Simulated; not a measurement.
Density of states of NaWO3 (Pm-3m, a = 3.909 Å, b = 3.909 Å, c = 3.909 Å, α = 90.00°, β = 90.00°, γ = 90.00°), in states per eV and primitive cell, averaged over bins of 0.5 eV. The calculation used DFT PBE, scalar-relativistic, plane waves, PAW.

Cutoff 420 eV; k points 10×10×10 on the computed 5-atom cell (Γ-centred); Gaussian smearing, width 0.10 eV; no spin polarisation.

The cell is relaxed at this level. The states (both spins) are summed by tetrahedra on a 15×15×15 mesh at the self-consistent density. Energies are bin centres; the table starts no lower than −8 eV and ends at 6 eV, or lower where the solved bands end.

It is a metal at this level.

| E − E_F (eV) | total | O 2p | W 5d | Na 3s | O 2s |
| --- | --- | --- | --- | --- | --- |
| -7.80 | 2.25 | 1.51 | 0.61 | 0.02 | 0.03 |
| -7.30 | 3.05 | 2.10 | 0.81 | 0.03 | 0.04 |
| -6.80 | 3.01 | 2.14 | 0.74 | 0.03 | 0.04 |
| -6.30 | 3.64 | 2.69 | 0.82 | 0.02 | 0.04 |
| -5.80 | 3.74 | 2.92 | 0.69 | 0.01 | 0.03 |
| -5.30 | 1.98 | 1.64 | 0.25 | 0.01 | 0.02 |
| -4.80 | 2.50 | 2.18 | 0.18 | 0.05 | 0.03 |
| -4.30 | 3.88 | 3.56 | 0.19 | 0.04 | 0.03 |
| -3.80 | 4.65 | 4.47 | 0.09 | 0.01 | 0.02 |
| -3.30 | 2.53 | 2.49 | 0.01 | 0.00 | 0.00 |
| -2.80 | 0.94 | 0.93 | 0.00 | 0.00 | 0.00 |
| -2.30 | 0.00 | 0.00 | 0.00 | 0.00 | 0.00 |
| -1.80 | 0.00 | 0.00 | 0.00 | 0.00 | 0.00 |
| -1.30 | 0.29 | 0.02 | 0.27 | 0.00 | 0.00 |
| -0.80 | 0.66 | 0.09 | 0.56 | 0.00 | 0.00 |
| -0.30 | 0.86 | 0.17 | 0.67 | 0.00 | 0.00 |
| 0.20 | 1.09 | 0.26 | 0.80 | 0.01 | 0.00 |
| 0.70 | 1.44 | 0.39 | 0.99 | 0.02 | 0.00 |
| 1.20 | 2.17 | 0.65 | 1.43 | 0.03 | 0.00 |
| 1.70 | 3.04 | 0.96 | 1.93 | 0.06 | 0.00 |
| 2.20 | 1.54 | 0.47 | 0.93 | 0.06 | 0.00 |
| 2.70 | 1.03 | 0.30 | 0.55 | 0.09 | 0.03 |
| 3.20 | 0.51 | 0.02 | 0.24 | 0.11 | 0.11 |
| 3.70 | 0.97 | 0.07 | 0.47 | 0.16 | 0.19 |
| 4.20 | 1.35 | 0.13 | 0.65 | 0.20 | 0.25 |
| 4.70 | 1.19 | 0.15 | 0.46 | 0.27 | 0.18 |
| 5.20 | 1.42 | 0.19 | 0.39 | 0.55 | 0.14 |
| 5.70 | 2.10 | 0.28 | 0.40 | 1.12 | 0.13 |

The columns after the total are the main Löwdin projections on the occupied valence shells of the potentials; 3 others are left out. The rest of the total lies in those, in shells that are empty in the free atom, which aren't projected, and between the atoms.

Spin-orbit coupling is left out, which matters for the bands of heavy elements. Spin polarisation was left out, and a magnetic state may lie lower.

Symmetry holds off the tilts and polar distortions that many cubic perovskites undergo.

Cost: 1 run of about 0.9 core-minutes, on Arm Neoverse V2 (shared hosts).